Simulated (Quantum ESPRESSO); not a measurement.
# MgPd (Pm-3m) in Quantum ESPRESSO: reference runs

Reference runs on MgPd: the cell as given and a disturbed copy.

Program: Quantum ESPRESSO 7.5. These are calculated values, not measurements. Logs are shortened: lines on timing, memory, paths and dates and some standing lists are left out, and cuts for length are marked.

## (1) The crystal as given

It takes space group Pm-3m (No. 221, cubic). The conventional cell has a = 3.160 Å, b = 3.160 Å, c = 3.160 Å, α = 90.00°, β = 90.00°, γ = 90.00°. Pd (site symmetry m-3m) has 8 Mg at 2.74 Å as nearest neighbours. Mg (site symmetry m-3m) has 8 Pd at 2.74 Å as nearest neighbours.

## (2) Single point, PBE

Contents of pw.in:

```
&CONTROL
  calculation = 'scf'
  prefix = 'pwscf'
  outdir = './tmp'
  pseudo_dir = './pseudo'
  tprnfor = .true.
  tstress = .true.
  disk_io = 'nowf'
/
&SYSTEM
  ibrav = 0
  nat = 2
  ntyp = 2
  ecutwfc = 60
  ecutrho = 440
  nbnd = 16
  occupations = 'smearing'
  smearing = 'fd'
  degauss = 0.00367493
/
&ELECTRONS
  conv_thr = 4d-10
  electron_maxstep = 120
  mixing_beta = 0.5
/
ATOMIC_SPECIES
Pd   106.4200 Pd_ONCV_PBE-1.0.oncvpsp.upf
Mg    24.3050 Mg.pbe-n-kjpaw_psl.0.3.0.UPF
CELL_PARAMETERS angstrom
   3.1600000000    0.0000000000    0.0000000000
   0.0000000000    3.1600000000    0.0000000000
   0.0000000000    0.0000000000    3.1600000000
ATOMIC_POSITIONS crystal
Pd     0.5000000000    0.5000000000    0.5000000000
Mg     0.0000000000    0.0000000000    0.0000000000
K_POINTS automatic
8 8 8 0 0 0
```

Potentials or basis: SSSP 1.3 efficiency PBE.

On the command line:

```bash
$ OMP_NUM_THREADS=1 pw.x -in pw.in > pw.out
```

pw.out:

```text
This program is part of the open-source Quantum ESPRESSO suite
     for quantum simulation of materials; please cite
         "P. Giannozzi et al., J. Phys.:Condens. Matter 21 395502 (2009);
         "P. Giannozzi et al., J. Phys.:Condens. Matter 29 465901 (2017);
         "P. Giannozzi et al., J. Chem. Phys. 152 154105 (2020);
     in publications or presentations arising from this work. More details at

     file Mg.pbe-n-kjpaw_psl.0.3.0.UPF: wavefunction(s)  3S renormalized
     Message from routine setup:
     using ibrav=0 with symmetry is DISCOURAGED, use correct ibrav instead

     G-vector sticks info
     --------------------
     sticks:   dense  smooth     PW     G-vecs:    dense   smooth      PW
     Sum        1245     673    213                33131    13301    2325

     Using Slab Decomposition

     bravais-lattice index     =            0
     lattice parameter (alat)  =       5.9715  a.u.
     unit-cell volume          =     212.9403 (a.u.)^3
     number of atoms/cell      =            2
     number of atomic types    =            2
     number of electrons       =        20.00
     number of Kohn-Sham states=           16
     kinetic-energy cutoff     =      60.0000  Ry
     charge density cutoff     =     440.0000  Ry
     scf convergence threshold =      4.0E-10
     mixing beta               =       0.5000
     number of iterations used =            8  plain     mixing
     Exchange-correlation= SLA  PW   PBX  PBC
                           (   1   4   3   4   0   0   0)

     celldm(1)=   5.971535  celldm(2)=   0.000000  celldm(3)=   0.000000
     celldm(4)=   0.000000  celldm(5)=   0.000000  celldm(6)=   0.000000

     crystal axes: (cart. coord. in units of alat)
               a(1) = (   1.000000   0.000000   0.000000 )
               a(2) = (   0.000000   1.000000   0.000000 )
               a(3) = (   0.000000   0.000000   1.000000 )

     reciprocal axes: (cart. coord. in units 2 pi/alat)
               b(1) = (  1.000000  0.000000  0.000000 )
               b(2) = (  0.000000  1.000000  0.000000 )
               b(3) = (  0.000000  0.000000  1.000000 )

     PseudoPot. # 1 for Pd read from file:
     Pd_ONCV_PBE-1.0.oncvpsp.upf
     Pseudo is Norm-conserving, Zval = 18.0
     Generated using ONCVPSP code by D. R. Hamann
     Using radial grid of 1410 points,  6 beta functions with:
                l(1) =   0
                l(2) =   0
                l(3) =   1
                l(4) =   1
                l(5) =   2
                l(6) =   2

     PseudoPot. # 2 for Mg read from file:
     Mg.pbe-n-kjpaw_psl.0.3.0.UPF
     Pseudo is Projector augmented-wave + core cor, Zval =  2.0
     Generated using "atomic" code by A. Dal Corso  v.5.0.99 svn rev. 10869
     Shape of augmentation charge: PSQ
     Using radial grid of 1129 points,  4 beta functions with:
                l(1) =   0
                l(2) =   0
                l(3) =   1
                l(4) =   1
     Q(r) pseudized with 0 coefficients

     atomic species   valence    mass     pseudopotential
     Pd               18.00   106.42000     Pd( 1.00)
     Mg                2.00    24.30500     Mg( 1.00)

     48 Sym. Ops., with inversion, found

   Cartesian axes

     site n.     atom                  positions (alat units)
         1        Pd     tau(   1) = (   0.5000000   0.5000000   0.5000000  )
         2        Mg     tau(   2) = (   0.0000000   0.0000000   0.0000000  )

     number of k points=    35  Fermi-Dirac smearing, width (Ry)=  0.0037
                       cart. coord. in units 2pi/alat
        k(    1) = (   0.0000000   0.0000000   0.0000000), wk =   0.0039062
        k(    2) = (   0.0000000   0.0000000   0.1250000), wk =   0.0234375
        k(    3) = (   0.0000000   0.0000000   0.2500000), wk =   0.0234375
        k(    4) = (   0.0000000   0.0000000   0.3750000), wk =   0.0234375
        k(    5) = (   0.0000000   0.0000000  -0.5000000), wk =   0.0117188
        k(    6) = (   0.0000000   0.1250000   0.1250000), wk =   0.0468750
[... 27 lines left out ...]
        k(   34) = (   0.3750000  -0.5000000  -0.5000000), wk =   0.0234375
        k(   35) = (  -0.5000000  -0.5000000  -0.5000000), wk =   0.0039062

     Dense  grid:    33131 G-vectors     FFT dimensions: (  40,  40,  40)

     Smooth grid:    13301 G-vectors     FFT dimensions: (  30,  30,  30)

     Initial potential from superposition of free atoms

     starting charge      19.9987, renormalised to      20.0000
     Starting wfcs are   14 randomized atomic wfcs +    2 random wfcs

     Self-consistent Calculation

     iteration #  1     ecut=    60.00 Ry     beta= 0.50
     Davidson diagonalization with overlap
     ethr =  1.00E-02,  avg # of iterations =  3.9

     total energy              =    -286.84578790 Ry
     estimated scf accuracy    <       0.21621516 Ry

     iteration #  2     ecut=    60.00 Ry     beta= 0.50
     Davidson diagonalization with overlap
     ethr =  1.08E-03,  avg # of iterations =  2.2

     total energy              =    -286.89017831 Ry
     estimated scf accuracy    <       0.21811645 Ry

     iteration #  3     ecut=    60.00 Ry     beta= 0.50
     Davidson diagonalization with overlap
     ethr =  1.08E-03,  avg # of iterations =  1.4

     total energy              =    -286.92810851 Ry
     estimated scf accuracy    <       0.00424664 Ry

     iteration #  4     ecut=    60.00 Ry     beta= 0.50
     Davidson diagonalization with overlap
     ethr =  2.12E-05,  avg # of iterations =  4.2

     total energy              =    -286.92967281 Ry
     estimated scf accuracy    <       0.00088611 Ry

     iteration #  5     ecut=    60.00 Ry     beta= 0.50
     Davidson diagonalization with overlap
     ethr =  4.43E-06,  avg # of iterations =  2.4
[... 22 lines left out ...]
     total energy              =    -286.92973631 Ry
     estimated scf accuracy    <       0.00000001 Ry

     iteration #  9     ecut=    60.00 Ry     beta= 0.50
     Davidson diagonalization with overlap
     ethr =  6.78E-11,  avg # of iterations =  1.3

     total energy              =    -286.92973631 Ry
     estimated scf accuracy    <          2.2E-09 Ry

     iteration # 10     ecut=    60.00 Ry     beta= 0.50
     Davidson diagonalization with overlap
     ethr =  1.12E-11,  avg # of iterations =  2.2

     total energy              =    -286.92973631 Ry
     estimated scf accuracy    <          7.9E-10 Ry

     iteration # 11     ecut=    60.00 Ry     beta= 0.50
     Davidson diagonalization with overlap
     ethr =  3.96E-12,  avg # of iterations =  1.5

     End of self-consistent calculation

          k = 0.0000 0.0000 0.0000 (  1743 PWs)   bands (ev):

   -72.1628 -37.8640 -37.8640 -37.8640   4.7080   8.3150   8.3150  10.2883
    10.2883  10.2883  19.4087  19.4087  19.4087  22.1343  22.1343  26.6919

          k = 0.0000 0.0000 0.1250 (  1683 PWs)   bands (ev):

   -72.1624 -37.8709 -37.8635 -37.8635   4.9665   8.3655   8.4211  10.1631
    10.1631  10.3027  17.6012  19.7583  19.7583  21.9563  23.4605  27.6539

          k = 0.0000 0.0000 0.2500 (  1687 PWs)   bands (ev):

   -72.1615 -37.8877 -37.8622 -37.8622   5.6986   8.4914   8.6783   9.8821
     9.8821  10.3375  15.0666  20.6938  20.6938  21.5156  24.6554  28.4637

          k = 0.0000 0.0000 0.3750 (  1690 PWs)   bands (ev):

   -72.1606 -37.9045 -37.8609 -37.8609   6.7227   8.6232   8.8988   9.6259
     9.6259  10.3726  12.9722  21.0640  21.9410  21.9410  25.5690  26.5130

          k = 0.0000 0.0000-0.5000 (  1654 PWs)   bands (ev):

   -72.1602 -37.9114 -37.8604 -37.8604   7.3745   8.6796   8.9082   9.5259
     9.5259  10.3873  12.0560  20.8747  22.7733  22.7733  25.4547  25.4547

          k = 0.0000 0.1250 0.1250 (  1681 PWs)   bands (ev):

   -72.1620 -37.8706 -37.8702 -37.8629   5.2213   8.4384   8.5088  10.0275
    10.1650  10.1914  17.6322  18.1668  20.1119  22.4960  24.3967  28.2368
[... 21 lines left out ...]
          k = 0.0000 0.2500 0.3750 (  1653 PWs)   bands (ev):

   -72.1593 -37.9021 -37.8841 -37.8590   7.4154   8.4542   9.2480   9.6837
     9.9792  10.0380  13.5004  17.5069  20.5681  23.3987  24.6954  26.8560

          k = 0.0000 0.2500-0.5000 (  1658 PWs)   bands (ev):

   -72.1590 -37.9090 -37.8835 -37.8585   7.9859   8.1606   9.2480   9.5851
     9.9951  10.8973  12.0881  18.5066  19.3574  24.5740  24.5972  25.5098

          k = 0.0000 0.3750 0.3750 (  1654 PWs)   bands (ev):

   -72.1584 -37.9006 -37.9003 -37.8577   7.6511   8.4579   9.7163   9.7369
    10.0586  10.4511  13.3664  16.1090  18.9808  24.7093  25.2079  26.9979

          k = 0.0000 0.3750-0.5000 (  1676 PWs)   bands (ev):

   -72.1581 -37.9072 -37.8998 -37.8572   7.6489   8.5334   9.6277   9.7442
    10.2419  11.7084  12.1045  16.1678  18.0758  25.5656  25.5792  26.5758

          k = 0.0000-0.5000-0.5000 (  1652 PWs)   bands (ev):

   -72.1577 -37.9065 -37.9065 -37.8566   7.5303   8.6440   9.6455   9.6455
    10.9956  12.0938  12.0938  15.0101  17.4980  25.5953  26.4988  26.4988

          k = 0.1250 0.1250 0.1250 (  1683 PWs)   bands (ev):

   -72.1617 -37.8702 -37.8697 -37.8697   5.4719   8.5559   8.5559  10.0318
    10.0500  10.0500  17.9299  17.9299  18.7578  24.1864  24.1864  28.9831

          k = 0.1250 0.1250 0.2500 (  1676 PWs)   bands (ev):

   -72.1608 -37.8865 -37.8686 -37.8684   6.1736   8.6768   8.8092   9.7318
     9.8156  10.0838  15.5495  18.6983  19.3708  23.4635  25.9205  27.0526

          k = 0.1250 0.1250 0.3750 (  1678 PWs)   bands (ev):

   -72.1599 -37.9031 -37.8672 -37.8671   7.1434   8.7416   8.8183   9.4281
    10.0410  10.1267  13.3266  19.6879  20.5024  22.3598  24.3996  27.0728

          k = 0.1250 0.1250-0.5000 (  1668 PWs)   bands (ev):

   -72.1595 -37.9100 -37.8667 -37.8666   7.8661   8.3584   8.8948   9.2931
    10.1385  10.5831  12.0950  20.4126  21.4745  21.5683  23.0575  27.0109

          k = 0.1250 0.2500 0.2500 (  1677 PWs)   bands (ev):

   -72.1599 -37.8853 -37.8847 -37.8672   6.8014   8.7511   9.0945   9.5498
     9.8214   9.8606  15.7016  17.0248  19.8574  22.9076  25.9354  26.3621

          k = 0.1250 0.2500 0.3750 (  1660 PWs)   bands (ev):

   -72.1590 -37.9015 -37.8835 -37.8658   7.5667   8.6197   9.2177   9.3799
     9.8717  10.3427  13.7857  17.7285  20.5672  21.5063  24.2491  27.0907

          k = 0.1250 0.2500-0.5000 (  1674 PWs)   bands (ev):

   -72.1586 -37.9083 -37.8829 -37.8653   8.0240   8.4139   9.2136   9.2771
     9.8946  11.4139  12.1772  18.8177  19.5202  22.5409  22.5514  27.0617

          k = 0.1250 0.3750 0.3750 (  1661 PWs)   bands (ev):

   -72.1581 -37.9000 -37.8997 -37.8645   7.7372   8.6782   9.3621   9.4048
    10.2310  10.8362  13.7746  16.2552  19.1693  22.1572  25.0463  25.3623

          k = 0.1250 0.3750-0.5000 (  1674 PWs)   bands (ev):

   -72.1577 -37.9066 -37.8992 -37.8639   7.7241   8.7856   9.2599   9.4119
    10.4175  12.2389  12.3542  16.3692  18.1898  23.1966  23.8400  25.7052

          k = 0.1250-0.5000-0.5000 (  1664 PWs)   bands (ev):

   -72.1574 -37.9059 -37.9059 -37.8634   7.6113   8.9250   9.2887   9.2887
    11.0019  12.6435  12.6435  15.0637  17.5680  24.0306  24.6275  24.6275

          k = 0.2500 0.2500 0.2500 (  1677 PWs)   bands (ev):

   -72.1590 -37.8840 -37.8834 -37.8834   7.3179   9.0316   9.0316   9.5957
     9.5957   9.9045  16.6184  16.6184  18.3340  23.5149  23.5149  24.7429

          k = 0.2500 0.2500 0.3750 (  1666 PWs)   bands (ev):

   -72.1581 -37.9000 -37.8823 -37.8820   7.8329   8.8627   8.9216   9.5270
     9.7910  10.7342  14.4761  17.8927  19.0485  21.3800  22.1818  24.9138

          k = 0.2500 0.2500-0.5000 (  1674 PWs)   bands (ev):

   -72.1577 -37.9067 -37.8816 -37.8814   8.0492   8.7747   8.8158   9.5277
     9.8307  12.3484  12.4220  19.1619  19.8310  20.2499  20.5760  25.4640

          k = 0.2500 0.3750 0.3750 (  1669 PWs)   bands (ev):

   -72.1572 -37.8985 -37.8983 -37.8807   7.9270   8.6960   8.8331   9.6470
    10.3625  11.4834  14.7809  16.5644  19.5298  19.8805  22.6433  23.0349

          k = 0.2500 0.3750-0.5000 (  1664 PWs)   bands (ev):

   -72.1568 -37.9051 -37.8978 -37.8802   7.9086   8.6800   8.7683   9.6640
    10.5724  12.9519  13.3014  16.8816  18.5369  20.9761  21.2248  23.6459

          k = 0.2500-0.5000-0.5000 (  1672 PWs)   bands (ev):

   -72.1565 -37.9045 -37.9045 -37.8796   7.8152   8.7022   8.7022   9.6821
    11.0171  13.7973  13.7973  15.2334  17.7894  21.9641  22.3053  22.3053

          k = 0.3750 0.3750 0.3750 (  1679 PWs)   bands (ev):

   -72.1563 -37.8971 -37.8969 -37.8969   8.0644   8.4464   8.4464  10.4310
    10.4310  12.4648  16.0422  16.0422  18.4299  20.6009  20.6009  21.1783

          k = 0.3750 0.3750-0.5000 (  1662 PWs)   bands (ev):

   -72.1560 -37.9037 -37.8964 -37.8963   8.0631   8.3076   8.4108  10.4537
    10.7397  13.8460  14.4368  16.8710  18.8486  19.5197  19.7988  21.7846

          k = 0.3750-0.5000-0.5000 (  1680 PWs)   bands (ev):

   -72.1556 -37.9030 -37.9030 -37.8958   8.0323   8.2772   8.2772  10.5948
    11.0324  15.0704  15.0704  15.5413  18.1976  20.3128  20.3657  20.3657

          k =-0.5000-0.5000-0.5000 (  1640 PWs)   bands (ev):

   -72.1552 -37.9024 -37.9024 -37.9024   8.1267   8.1267   8.1267  11.0388
    11.0388  15.7906  15.7906  15.7906  18.6444  19.4279  19.4279  19.4279

     the Fermi energy is    12.2818 ev

!    total energy              =    -286.92973631 Ry
     estimated scf accuracy    <          6.3E-12 Ry
     smearing contrib. (-TS)   =      -0.00071931 Ry
     internal energy E=F+TS    =    -286.92901700 Ry

     The total energy is F=E-TS. E is the sum of the following terms:
     one-electron contribution =    -141.80158898 Ry
     hartree contribution      =      78.26748534 Ry
     xc contribution           =     -26.56932261 Ry
     ewald contribution        =    -165.51406581 Ry
     one-center paw contrib.   =     -31.31152495 Ry

     convergence has been achieved in  11 iterations

     Forces acting on atoms (cartesian axes, Ry/au):

     atom    1 type  1   force =     0.00000000    0.00000000    0.00000000
     atom    2 type  2   force =     0.00000000    0.00000000    0.00000000

     Total force =     0.000000     Total SCF correction =     0.000000

     Computing stress (Cartesian axis) and pressure

          total   stress  (Ry/bohr**3)                   (kbar)     P=       24.99
   0.00016989   0.00000000   0.00000000           24.99        0.00        0.00
   0.00000000   0.00016989   0.00000000            0.00       24.99        0.00
   0.00000000   0.00000000   0.00016989            0.00        0.00       24.99

=------------------------------------------------------------------------------=
   JOB DONE.
=------------------------------------------------------------------------------=
```

Run time: 11 s. Hardware: 1 thread of Arm Neoverse V2, shared host; peak memory 0.08 GiB.

Results:

* Free energy: -3903.8779 eV
* Pressure: 2.5 GPa
* Band gap on the k mesh: none (metal or under the smearing width)

## (3) Single point, PBE (atoms moved at random, drawn with an rms of 0.05 Å)

Changes to pw.in since step 2:

```diff
@@ -33,4 +33,4 @@
 ATOMIC_POSITIONS crystal
-Pd     0.5000000000    0.5000000000    0.5000000000
-Mg     0.0000000000    0.0000000000    0.0000000000
+Pd     0.4965270000    0.5066290000    0.4991160000
+Mg    -0.0129330000    0.0035580000    0.0015440000
 K_POINTS automatic
```

Potentials or basis: SSSP 1.3 efficiency PBE.

On the command line:

```bash
$ OMP_NUM_THREADS=1 pw.x -in pw.in > pw.out
```

Run time: 69 s. Hardware: 1 thread of Arm Neoverse V2, shared host; peak memory 0.17 GiB.

The run converged. Its results:

```yaml
Free_energy: -3903.8757 eV
Pressure: 2.5 GPa
Largest_force: 0.141 eV/Å
Band_gap_on_the_k_mesh: none (metal or under the smearing width)
```

Forces in eV/Å, atoms in the order of the input:
```
Pd  -0.130 -0.042  0.034
Mg   0.130  0.042 -0.034
```

Levels at points of the mesh, in eV from the Fermi level:
| k point | band 8 | band 9 | band 10 | band 11 | band 12 | band 13 |
| --- | --- | --- | --- | --- | --- | --- |
| (0.00, 0.00, 0.00) | -1.99 | -1.99 | -1.99 | 7.13 | 7.13 | 7.13 |
| (0.00, 0.00, -0.50) | -2.76 | -2.76 | -1.90 | -0.23 | 8.59 | 10.49 |
| (0.00, -0.50, -0.50) | -2.64 | -1.29 | -0.19 | -0.19 | 2.73 | 5.21 |
| (-0.50, -0.50, -0.50) | -1.24 | -1.24 | 3.51 | 3.51 | 3.51 | 6.35 |
| (-0.50, 0.00, 0.00) | -2.76 | -2.76 | -1.90 | -0.23 | 8.59 | 10.49 |
| (0.00, -0.50, 0.00) | -2.76 | -2.76 | -1.90 | -0.23 | 8.59 | 10.49 |
| (-0.50, 0.00, 0.50) | -2.64 | -1.29 | -0.19 | -0.19 | 2.73 | 5.21 |
| (-0.50, 0.50, 0.00) | -2.64 | -1.29 | -0.19 | -0.19 | 2.73 | 5.21 |
